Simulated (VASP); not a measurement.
# LuNi5 (P6/mmm) in VASP: equation of state

Aim: energy against volume of LuNi5 in PBE, for its equilibrium volume and stiffness.

Program: VASP 6.6.1. These are calculated values, not measurements. Logs are shortened: lines on timing, memory, paths and dates and some standing lists are left out, and cuts for length are marked.

## Step 1: The structure

Symmetry: P6/mmm, No. 191, hexagonal system. Conventional cell: a = 4.834 Å, b = 4.834 Å, c = 3.969 Å, α = 90.00°, β = 90.00°, γ = 120.00°. Lu (site symmetry 6/mmm) is surrounded by 18 Ni at 2.79 to 3.13 Å. Around Ni (site symmetry -6m2) lie 6 Ni at 2.43 Å. Ni (site symmetry mmm) is surrounded by 8 Ni at 2.42 to 2.43 Å.

## Step 2: Equation of state, PBE, collinear spin, ferromagnetic start, 12.58 Å³/atom (volume scaled by 0.94)

File INCAR:

```
SYSTEM = LuNi5
PREC = Accurate
ENCUT = 520
EDIFF = 1E-7
ISMEAR = -1
SIGMA = 0.05
LREAL = .False.
LASPH = .True.
NELM = 150
ALGO = Normal
ISIF = 2
LWAVE = .False.
LCHARG = .False.
ISPIN = 2
MAGMOM = 0 1 1 1 1 1
LORBIT = 11
LMAXMIX = 4
GGA = PE
NBANDS = 50
```

File KPOINTS:

```
regular mesh
0
Gamma
  7 7 7
  0 0 0
```

File POSCAR:

```
LuNi5
1.0
    4.7353192495      0.0000000000      0.0000000000
   -2.3676596248      4.1009067651      0.0000000000
    0.0000000000      0.0000000000      3.8879772655
Lu Ni
1 5
Direct
    0.0000000000      0.0000000000      0.0000000000
    0.6666666667      0.3333333333      0.0000000000
    0.3333333333      0.6666666667      0.0000000000
    0.0000000000      0.5000000000      0.5000000000
    0.5000000000      0.5000000000      0.5000000000
    0.5000000000      0.0000000000      0.5000000000
```

Potentials or basis: VASP PAW PBE potentials, release 64 (Lu, Ni).

Run with:

```console
$ cat potpaw_PBE.64/Lu/POTCAR potpaw_PBE.64/Ni/POTCAR > POTCAR
$ mpirun -np 1 vasp_std > vasp.out
```

OUTCAR:

```text
SYSTEM = LuNi5
   PREC = Accurate
   ENCUT = 520
   EDIFF = 1E-7
   ISMEAR = -1
   LREAL = .False.
   LASPH = .True.
   NELM = 150
   ISIF = 2
   ISPIN = 2
   LORBIT = 11
   GGA = PE

 Found     32 irreducible k-points:

 Following reciprocal coordinates:
            Coordinates               Weight
  0.000000  0.000000  0.000000      1.000000
  0.142857  0.000000  0.000000      6.000000
  0.285714  0.000000  0.000000      6.000000
  0.428571  0.000000  0.000000      6.000000
  0.142857  0.142857  0.000000      6.000000
  0.285714  0.142857  0.000000     12.000000
   k-points           NKPTS =     32   k-points in BZ     NKDIM =     32   number of bands    NBANDS=     50
   number of dos      NEDOS =    301   number of ions     NIONS =      6
   total plane-waves  NPLWV =  38880
   dimension x,y,z NGX =    36 NGY =   36 NGZ =   30
   dimension x,y,z NGXF=    72 NGYF=   72 NGZF=   60
   ions per type =               1   5
   NGX,Y,Z   is equivalent  to a cutoff of  12.64, 12.64, 12.83 a.u.
   NGXF,Y,Z  is equivalent  to a cutoff of  25.28, 25.28, 25.66 a.u.
 SYSTEM =  LuNi5
   PREC   = accura    normal or accurate (medium, high low for compatibility)
   ISTART =      0    job   : 0-new  1-cont  2-samecut
   ICHARG =      2    charge: 1-file 2-atom 10-const
   ISPIN  =      2    spin polarized calculation?
   LNONCOLLINEAR =      F non collinear calculations
   LSORBIT =      F    spin-orbit coupling
   LASPH  =      T    aspherical Exc in radial PAW
   ENCUT  =  520.0 eV  38.22 Ry    6.18 a.u.   8.80  8.80  7.23*2*pi/ulx,y,z
   NELM   =    150;   NELMIN=  2; NELMDL= -5     # of ELM steps
   EDIFF  = 0.1E-06   stopping-criterion for ELM
   LREAL  =      F    real-space projection
   EDIFFG = 0.1E-05   stopping-criterion for IOM
   NSW    =      0    number of steps for IOM
   IBRION =     -1    ionic relax: 0-MD 1-quasi-New 2-CG
   NFREE  =      0    steps in history (QN), initial steepest desc. (CG)
   ISIF   =      2    stress and relaxation
   ISYM   =      2    0-nonsym 1-usesym 2-fastsym
   POTIM  = 0.5000    time-step for ionic-motion
   TEBEG  =    0.0;   TEEND  =   0.0 temperature during run
   PSTRESS=    0.0 pullay stress
   NELECT =      75.0000    total number of electrons
   NUPDOWN=      -1.0000    fix difference up-down
   EMIN   =  10.00;   EMAX   =-10.00  energy-range for DOS
   EFERMI =   0.00;   METHOD = LEGACY
   ISMEAR =    -1;   SIGMA  =   0.05  broadening in eV -4-tet -1-fermi 0-gaus
   EFERMI_NEDOS =   21; number of points for ismear=-14 and -15
   IALGO  =     38    algorithm
   IMIX   =      4    mixing-type and parameters
     AMIX     =   0.40;   BMIX     =  1.00
     AMIX_MAG =   1.60;   BMIX_MAG =  1.00
  volume/ion in A,a.u.               =      12.58        84.92
  Fermi-wavevector in a.u.,A,eV,Ry     =   1.633469  3.086809 36.303361  2.668222
  Thomas-Fermi vector in A             =   2.725269
   LORBIT       =     11    0 simple, 1 ext, 2 COOP (PROOUT), +10 PAW based schemes
   GGA     = PE    functional components
   LHFCALC =     F    Hartree Fock is set to
   AEXX    =    0.0000 exact exchange contribution
   IVDW    =     0    specifies the selected vdW correction
[... 19 lines left out ...]

 E-fermi :   7.6959     XC(G=0): -12.9380

 val. band max:        7.6939399933   @ k =   0.4286   0.1429   0.2857
 cond. band min:       7.6967632749   @ k =   0.4286   0.1429   0.0000
 fundamental gap:      0.0028232816
 Fermi energy:         7.6958725233

 spin component 1

 k-point     1 :       0.0000    0.0000    0.0000
  band No.  band energies     occupation
      1     -47.7950      1.00000
      2     -18.5099      1.00000
      3     -18.4988      1.00000
      4     -18.4988      1.00000
      5      -0.8112      1.00000
      6       2.8583      1.00000
[... 301 lines left out ...]
     48      16.3000      0.00000
     49      16.8861      0.00000

 [... further k-points ...]

 spin component 2

 k-point     1 :       0.0000    0.0000    0.0000
  band No.  band energies     occupation
      1     -47.8092      1.00000
      2     -18.5317      1.00000
      3     -18.5206      1.00000
      4     -18.5206      1.00000
      5      -0.8304      1.00000
      6       2.9970      1.00000
[... 301 lines left out ...]
     48      16.3672      0.00000
     49      16.9244      0.00000

 [... further k-points ...]

 [bands above 49 left out]

------------------------ aborting loop because EDIFF is reached ----------------------------------------

  FORCE on cell =-STRESS in cart. coord.  units (eV):
  Direction    XX          YY          ZZ          XY          YZ          ZX
  --------------------------------------------------------------------------------------
  -------------------------------------------------------------------------------------
  Total        5.0152613      5.0152613      5.1282821     -0.0000000      0.0000000      0.0000000
  in kB      106.4268659    106.4268659    108.8252352     -0.0000000      0.0000000      0.0000000
  external PRESSURE =     107.2263223 kB  Pullay stress =       0.0000000 kB

 VOLUME and BASIS-vectors are now :
 -----------------------------------------------------------------------------
  energy-cutoff  :      520.00
  volume of cell :       75.50
      direct lattice vectors                 reciprocal lattice vectors
     4.735319249  0.000000000  0.000000000     0.211179003  0.121924254  0.000000000
    -2.367659625  4.100906765  0.000000000     0.000000000  0.243848509  0.000000000
     0.000000000  0.000000000  3.887977266     0.000000000  0.000000000  0.257203150

 POSITION                                       TOTAL-FORCE (eV/Angst)
 -----------------------------------------------------------------------------------
      0.00000      0.00000      0.00000         0.000000      0.000000     -0.000000
      2.36766      1.36697      0.00000         0.000000      0.000000      0.000000
     -0.00000      2.73394      0.00000        -0.000000      0.000000     -0.000000
     -1.18383      2.05045      1.94399         0.000000      0.000000     -0.000000
      1.18383      2.05045      1.94399         0.000000      0.000000     -0.000000
      2.36766      0.00000      1.94399         0.000000      0.000000     -0.000000
 -----------------------------------------------------------------------------------
    total drift:                                0.000000      0.000000      0.000000

  FREE ENERGIE OF THE ION-ELECTRON SYSTEM (eV)
  ---------------------------------------------------
  free  energy   TOTEN  =       -33.6730420165 eV

  energy  without entropy=      -33.6281674111  energy(sigma->0) =      -33.65060471

 total charge

# of ion       s       p       d       f       tot
--------------------------------------------------
    1        2.280   6.101   0.884  14.011  23.277
    2        0.554   0.512   8.404   0.000   9.469
    3        0.554   0.512   8.404   0.000   9.469
    4        0.562   0.532   8.358   0.000   9.452
    5        0.562   0.532   8.358   0.000   9.452
    6        0.562   0.532   8.358   0.000   9.452
--------------------------------------------------
tot          5.074   8.721  42.764  14.011  70.571

 magnetization (x)

# of ion       s       p       d       f       tot
--------------------------------------------------
    1       -0.001  -0.005  -0.037  -0.001  -0.045
    2       -0.002  -0.010   0.251   0.000   0.239
    3       -0.002  -0.010   0.251   0.000   0.239
    4       -0.002  -0.009   0.328   0.000   0.317
    5       -0.002  -0.009   0.328   0.000   0.317
    6       -0.002  -0.009   0.328   0.000   0.317
--------------------------------------------------
tot         -0.011  -0.054   1.450  -0.001   1.384
```

OSZICAR:

```text
N       E                     dE             d eps       ncg     rms          rms(c)
DAV:   1     0.553787743645E+03    0.55379E+03   -0.30212E+04  8616   0.421E+03
DAV:   2     0.404145371983E+02   -0.51337E+03   -0.48188E+03  6600   0.560E+02
[... 12 lines left out ...]
DAV:  15    -0.336730256142E+02    0.63029E-04   -0.31626E-04 10244   0.568E-01    0.351E-02
DAV:  16    -0.336730402616E+02   -0.14647E-04   -0.26083E-04  8946   0.165E-01    0.157E-02
DAV:  17    -0.336730432297E+02   -0.29681E-05   -0.61710E-05  7174   0.114E-01    0.128E-02
DAV:  18    -0.336730431885E+02    0.41244E-07   -0.55997E-06  7504   0.213E-02    0.857E-03
DAV:  19    -0.336730419963E+02    0.11922E-05   -0.17639E-06  7948   0.443E-02    0.328E-03
DAV:  20    -0.336730420165E+02   -0.20204E-07   -0.65861E-07  8268   0.921E-03
   1 F= -.33673042E+02 E0= -.33650605E+02  d E =-.448746E-01  mag=     1.3323
```

stdout:

```text
POSCAR found type information on POSCAR LuNi
 POSCAR found :  2 types and       6 ions
 scaLAPACK will be used
 LDA part: xc-table for (Slater+PW92), standard interpolation
 POSCAR, INCAR and KPOINTS ok, starting setup
 FFT: planning ... GRIDC
 FFT: planning ... GRID_SOFT
 FFT: planning ... GRID
 WAVECAR not read
 entering main loop
```

Run time: 3 min. Hardware: 1 thread of Intel Xeon 6975P-C (Granite Rapids), shared host; peak memory 0.34 GiB.

Results:

```
Free energy                                           : -33.6730 eV
Pressure                                              : 10.7 GPa
Band gap on the k mesh                                : none (metal or under the smearing width)
Net moment                                            : 1.33 μB per cell
Site moments                                          : Lu -0.04; Ni +0.24, +0.32 μB
Valence electrons inside the program's atomic spheres : Lu 23.28; Ni 9.47, 9.45
```

Caveat: spin-orbit coupling is left out, which moves the levels of the heavy elements.

## Step 3: Equation of state, PBE, collinear spin, ferromagnetic start, 12.85 Å³/atom (volume scaled by 0.96)

Changes to INCAR since step 2:

```diff
@@ -8,3 +8,3 @@
 LASPH = .True.
-NELM = 150
+NELM = 100
 ALGO = Normal
```

File KPOINTS:

```
Automatic mesh
0
Gamma
  7 7 7
  0 0 0
```

Changes to POSCAR since step 2:

```diff
@@ -2,5 +2,5 @@
 1.0
-    4.7353192495      0.0000000000      0.0000000000
-   -2.3676596248      4.1009067651      0.0000000000
-    0.0000000000      0.0000000000      3.8879772655
+    4.7686676669      0.0000000000      0.0000000000
+   -2.3843338335      4.1297873418      0.0000000000
+    0.0000000000      0.0000000000      3.9153582892
 Lu Ni
```

Potentials or basis: VASP PAW PBE potentials, release 64 (Lu, Ni).

Run with:

```console
$ cat potpaw_PBE.64/Lu/POTCAR potpaw_PBE.64/Ni/POTCAR > POTCAR
$ mpirun -np 1 vasp_std > vasp.out
```

Run time: 3.1 min. Hardware: 1 thread of Intel Xeon 6975P-C (Granite Rapids), shared host; peak memory 0.35 GiB.

The run converged. Its results:

```yaml
Free_energy: -33.7604 eV
Pressure: 6.7 GPa
Band_gap_on_the_k_mesh: none (metal or under the smearing width)
Net_moment: 1.38 μB per cell
Site_moments: Lu -0.05; Ni +0.25, +0.33 μB
Valence_electrons_inside_the_program's_atomic_spheres: Lu 23.24; Ni 9.43, 9.41
```

Caveat: spin-orbit coupling is left out, which moves the levels of the heavy elements.

## Step 4: Equation of state, PBE, collinear spin, ferromagnetic start, 13.12 Å³/atom (volume scaled by 0.98)

File INCAR:

```
SYSTEM = LuNi5
PREC = Accurate ; ENCUT = 520
EDIFF = 1E-7 ; ISMEAR = -1
SIGMA = 0.05 ; LREAL = .False.
LASPH = .True. ; NELM = 100
ALGO = Normal ; ISIF = 2
LWAVE = .False. ; LCHARG = .False.
ISPIN = 2 ; MAGMOM = 0 1 1 1 1 1
LORBIT = 11 ; LMAXMIX = 4
GGA = PE ; NBANDS = 50
```

File KPOINTS:

```
regular mesh
0
Gamma
  7 7 7
  0 0 0
```

Changes to POSCAR since step 3:

```diff
@@ -2,5 +2,5 @@
 1.0
-    4.7686676669      0.0000000000      0.0000000000
-   -2.3843338335      4.1297873418      0.0000000000
-    0.0000000000      0.0000000000      3.9153582892
+    4.8015560694      0.0000000000      0.0000000000
+   -2.4007780347      4.1582695338      0.0000000000
+    0.0000000000      0.0000000000      3.9423616135
 Lu Ni
```

Run with:

```console
$ cat potpaw_PBE.64/Lu/POTCAR potpaw_PBE.64/Ni/POTCAR > POTCAR
$ mpirun -np 1 vasp_std > vasp.out
```

Wall time 3.1 min (1 thread of Intel Xeon 6975P-C (Granite Rapids), shared host); peak memory 0.35 GiB.

The run converged. Its results:

```
Free energy                                           : -33.8093 eV
Pressure                                              : 3.1 GPa
Band gap on the k mesh                                : none (metal or under the smearing width)
Net moment                                            : 1.42 μB per cell
Site moments                                          : Lu -0.05; Ni +0.26, +0.34 μB
Valence electrons inside the program's atomic spheres : Lu 23.20; Ni 9.40, 9.38
```

Caveat: spin-orbit coupling is left out, which moves the levels of the heavy elements.

## Step 5: Equation of state, PBE, collinear spin, ferromagnetic start, 13.65 Å³/atom (volume scaled by 1.02)

File INCAR:

```
SYSTEM = LuNi5
PREC = Accurate
ENCUT = 520
EDIFF = 1E-7
ISMEAR = -1
SIGMA = 0.05
LREAL = .False.
LASPH = .True.
NELM = 100
ALGO = Normal
ISIF = 2
LWAVE = .False.
LCHARG = .False.
ISPIN = 2
MAGMOM = 0 1 1 1 1 1
LORBIT = 11
LMAXMIX = 4
GGA = PE
NBANDS = 50
```

File KPOINTS:

```
Automatic mesh
0
Gamma
  7 7 7
  0 0 0
```

Changes to POSCAR since step 4:

```diff
@@ -2,5 +2,5 @@
 1.0
-    4.8015560694      0.0000000000      0.0000000000
-   -2.4007780347      4.1582695338      0.0000000000
-    0.0000000000      0.0000000000      3.9423616135
+    4.8660141780      0.0000000000      0.0000000000
+   -2.4330070890      4.2140918933      0.0000000000
+    0.0000000000      0.0000000000      3.9952855342
 Lu Ni
```

Run with:

```console
$ cat potpaw_PBE.64/Lu/POTCAR potpaw_PBE.64/Ni/POTCAR > POTCAR
$ mpirun -np 1 vasp_std > vasp.out
```

Wall time 3 min (1 thread of Intel Xeon 6975P-C (Granite Rapids), shared host); peak memory 0.35 GiB.

Results (log left out):

| Quantity | Value |
| --- | --- |
| Free energy | -33.8080 eV |
| Pressure | -3.1 GPa |
| Band gap on the k mesh | none (metal or under the smearing width) |
| Net moment | 1.49 μB per cell |
| Site moments | Lu -0.05; Ni +0.27, +0.36 μB |
| Valence electrons inside the program's atomic spheres | Lu 23.14; Ni 9.33, 9.31 |

Caveat: spin-orbit coupling is left out, which moves the levels of the heavy elements.

## Step 6: Equation of state, PBE, collinear spin, ferromagnetic start, 13.92 Å³/atom (volume scaled by 1.04)

File INCAR:

```
ALGO = Normal
EDIFF = 1E-7
ENCUT = 520
GGA = PE
ISIF = 2
ISMEAR = -1
ISPIN = 2
LASPH = True
LCHARG = False
LMAXMIX = 4
LORBIT = 11
LREAL = False
LWAVE = False
MAGMOM = 0 1 1 1 1 1
NBANDS = 50
NELM = 150
PREC = Accurate
SIGMA = 0.05
```

File KPOINTS:

```
k-points
0
Gamma
  7 7 7
```

Changes to POSCAR since step 5:

```diff
@@ -2,5 +2,5 @@
 1.0
-    4.8660141780      0.0000000000      0.0000000000
-   -2.4330070890      4.2140918933      0.0000000000
-    0.0000000000      0.0000000000      3.9952855342
+    4.8976125581      0.0000000000      0.0000000000
+   -2.4488062790      4.2414568932      0.0000000000
+    0.0000000000      0.0000000000      4.0212296738
 Lu Ni
```

Potentials or basis: VASP PAW PBE potentials, release 64 (Lu, Ni).

Run with:

```console
$ cat potpaw_PBE.64/Lu/POTCAR potpaw_PBE.64/Ni/POTCAR > POTCAR
$ mpirun -np 1 vasp_std > vasp.out
```

Wall time 3.3 min (1 thread of Intel Xeon 6975P-C (Granite Rapids), shared host); peak memory 0.36 GiB.

Results (log left out):

- Free energy: -33.7646 eV
- Pressure: -5.6 GPa
- Band gap on the k mesh: none (metal or under the smearing width)
- Net moment: 1.52 μB per cell
- Site moments: Lu -0.05; Ni +0.28, +0.37 μB
- Valence electrons inside the program's atomic spheres: Lu 23.11; Ni 9.30, 9.28

Caveat: spin-orbit coupling is left out, which moves the levels of the heavy elements.

## Step 7: Equation of state, PBE, collinear spin, ferromagnetic start, 14.19 Å³/atom (volume scaled by 1.06)

File INCAR:

```
SYSTEM = LuNi5
PREC = Accurate ; ENCUT = 520
EDIFF = 1E-7 ; ISMEAR = -1
SIGMA = 0.05 ; LREAL = .FALSE.
LASPH = .TRUE. ; NELM = 120
ALGO = Normal ; ISIF = 2
LWAVE = .FALSE. ; LCHARG = .FALSE.
ISPIN = 2 ; MAGMOM = 0 1 1 1 1 1
LORBIT = 11 ; LMAXMIX = 4
GGA = PE ; NBANDS = 50
```

File KPOINTS:

```
regular mesh
0
G
  7 7 7
  0 0 0
```

Changes to POSCAR since step 6:

```diff
@@ -2,5 +2,5 @@
 1.0
-    4.8976125581      0.0000000000      0.0000000000
-   -2.4488062790      4.2414568932      0.0000000000
-    0.0000000000      0.0000000000      4.0212296738
+    4.9288083836      0.0000000000      0.0000000000
+   -2.4644041918      4.2684732706      0.0000000000
+    0.0000000000      0.0000000000      4.0468432922
 Lu Ni
```

Run with:

```console
$ cat potpaw_PBE.64/Lu/POTCAR potpaw_PBE.64/Ni/POTCAR > POTCAR
$ mpirun -np 1 vasp_std > vasp.out
```

Wall time 4.1 min (1 thread of Intel Xeon 6975P-C (Granite Rapids), shared host); peak memory 0.38 GiB.

Results (log left out):

- Free energy: -33.6968 eV
- Pressure: -7.9 GPa
- Band gap on the k mesh: none (metal or under the smearing width)
- Net moment: 1.55 μB per cell
- Site moments: Lu -0.05; Ni +0.28, +0.38 μB
- Valence electrons inside the program's atomic spheres: Lu 23.08; Ni 9.27, 9.25

Caveat: spin-orbit coupling is left out, which moves the levels of the heavy elements.

## Step 8: Equation of state, PBE, collinear spin, ferromagnetic start

Potentials or basis: VASP PAW PBE potentials, release 64 (Lu, Ni).

This step only gathers the single runs of the series.

What came out:

- Equilibrium volume: 13.38 Å³/atom
- Bulk modulus at fixed shape and positions: 153 GPa
- Pressure derivative of the bulk modulus: 4.6

Energy against volume, from the lowest point:
```
volume (Å³/atom)  energy (meV/atom)
          12.584              25.15
          12.851              10.59
          13.119               2.44
          13.387               0.00
          13.654               2.66
          13.922               9.89
          14.190              21.19
```

Caveat: the cell was scaled at fixed shape and fractional positions, which overstates the stiffness of a crystal with free parameters, most of all of layers and chains; spin-orbit coupling is left out, which moves the levels of the heavy elements.
